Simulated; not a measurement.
Li3In2P3O12, one structure, two calculations

Cell: a Materials Project structure (computed, not necessarily an observed phase), atoms as given.

Space group R-3:H (No. 148); a = 8.5104, c = 23.2300 Å, γ = 120.00°.

```
site  Wyckoff  site symmetry       x       y       z
  Li      18f              1  0.3521  0.3078  0.3802
 In7       6c             3.  0.0000  0.0000  0.6543
 In9       6c             3.  0.0000  0.0000  0.1460
   P      18f              1  0.9644  0.6302  0.5844
 O17      18f              1  0.8278  0.2676  0.4212
 O21      18f              1  0.3391  0.8732  0.4699
 O27      18f              1  0.9017  0.7444  0.3014
 O33      18f              1  0.1381  0.8976  0.3964
```

One atom of each set is listed; the run and its k-mesh use a cell of 40 atoms with edges of 9.17, 9.17, 9.17 Å.

First run. All values are calculated (DFT, PBE, plane waves and PAW, scalar-relativistic, 420 eV cutoff, Γ-centred 3×3×3 k-points, Fermi–Dirac smearing 0.02 eV), not measured.

```
site  V_zz (10²¹ V/m²)     η
  Li              0.15  1.00
 In7              4.46  0.00
 In9             -2.38  0.00
   P              1.99  0.91
 O17              9.15  0.62
 O21             10.78  0.09
 O27              8.63  0.44
 O33              9.89  0.45
```

Second run. The same atoms and settings, except that the cutoff is 350 eV.

(1) Given the first result, estimate the second.

## Answers

(1) 

```
site   V_zz     η  change of V_zz
  Li   0.15  0.96            0.00
 In7   4.46  0.00            0.00
 In9  -2.39  0.00           -0.01
   P   1.99  0.91            0.00
 O17   9.02  0.63           -0.13
 O21  10.63  0.09           -0.15
 O27   8.49  0.44           -0.14
 O33   9.75  0.45           -0.14
```

The largest change of V_zz is on O21, from 10.78 to 10.63. In per cent, |V_zz| changes by 0 on In, 0 on P, -2 to -1 on O (all sites that start above 0.5).

At this cell the PBE pressure is 7 GPa, so with PBE the cell would grow if it were relaxed. The entry's cell may itself be off. The largest force is 0.8 eV/Å, so the atoms aren't at the calculated equilibrium and relaxing them would move these values. Without spin–orbit coupling (the program notes it for In) the gradients can shift by some per cent, and by up to a factor of two, as the program warns. With these PAW files V_zz is typically within 2 to 3 % of all-electron values, but misses above 10 % occur on Li.

Of two timed runs behind this (inputs of 40 atoms), the shorter took 51 s of wall time and the longer 67 s, on one thread of Arm Neoverse V2. Launch command: `dft run input.yaml --threads 1 --pin off --max-ram 2560MiB --backend cpu --events-out ev --progress --plain --runs-dir out`. The hosts were shared, so the times are rough. The program was a development build.
